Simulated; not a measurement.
**CoReO4: competing structures**

Computed with DFT PBE, scalar-relativistic, plane waves, PAW. All cells share a 420 eV cutoff and Γ-centred k meshes spaced at most 0.3 Å⁻¹ (0.19 for metals, 2π included).

These are static lattice energies at zero pressure. The comparison covers the computed candidates alone. The k mesh leaves about 4 meV/atom of noise in metals. Spin–orbit coupling is left out. Compounds of this kind are mostly antiferromagnets with correlated d electrons. The runs began with parallel moments and used no Hubbard U, so such a phase can lie too high, and one that is known to be stable (NiO, say) can come out unstable. Magnetic atoms first started from parallel or listed moments, and other orders weren't tried. The functional can misorder magnetic and non-magnetic phases.

| # | started from | space group | atoms | V (Å³/atom) | ΔE (meV/atom) | gap on mesh (eV) | net m per atom / largest site m (μB) |
| --- | --- | --- | --- | --- | --- | --- | --- |
| 1 | database cell | Cmmm (No. 65) | 6 | 9.9 | 0 | 0.00 | 0.00 / 0.00 |
| 2 | sites of a reported HoCdCu4 cell | F-43m (No. 216) | 6 | 9.3 | 2800 | 0.00 | 0.02 / 1.58 |

The lowest structure: Space group Cmmm (No. 65), orthorhombic, a = 6.316 Å, b = 6.608 Å, c = 2.855 Å. Co is coordinated by 6 O at 1.91 Å; Re has 6 O at 1.88–1.99 Å; O on Wyckoff site i (2 atoms of the primitive cell) is coordinated by 1 Co at 1.91 Å and 2 Re at 1.99 Å; O on Wyckoff site h (2 atoms of the primitive cell) is coordinated by 1 Re at 1.88 Å and 2 Co at 1.91 Å. Its energy against the elements is -1.32 eV/atom. Formation energies are uncorrected and refer to the lowest elemental structures computed at the same level (O₂ as a molecule).

Space group Cmmm (No. 65). a = 6.316 Å, b = 6.608 Å, c = 2.855 Å, α = 90.00°, β = 90.00°, γ = 90.00°
```csv
atom,site,symmetry,x,y,z
Co,2a,mmm,0.0000,0.0000,0.0000
Re,2c,mmm,0.5000,0.0000,0.5000
O,4i,m2m,0.5000,0.7898,0.0000
O,4h,2mm,0.2017,0.0000,0.5000
```

The second: Space group F-43m (No. 216), cubic, a = 6.063 Å. Co is coordinated by 12 O at 2.52 Å and 4 Re at 2.63 Å; Re has 12 O at 2.51 Å and 4 Co at 2.63 Å; O has 6 O at 2.13–2.16 Å, 3 Re at 2.51 Å and 3 Co at 2.52 Å.

Time and hardware: 8 of the runs behind this (inputs of 2 to 6 atoms) took 9.5 s to 6.6 min of wall time each (median 66 s), on 1 to 4 threads of AMD EPYC 7R43 (Zen 3) or Arm Neoverse V1 (where recorded). Of these: PBE relaxation (2 atoms), 87 s on one thread; PBE cell relaxation (4 runs, 2 to 6 atoms), 31 s to 6.6 min each on 1 to 4 threads. Launch command of the longest: `dft run input.yaml --threads 1 --pin off --max-ram 2560MiB --backend cpu --events-out ev --progress --plain --runs-dir out`. This isn't a like-for-like benchmark. Some hosts were shared, so the times are rough. The program was a development build.
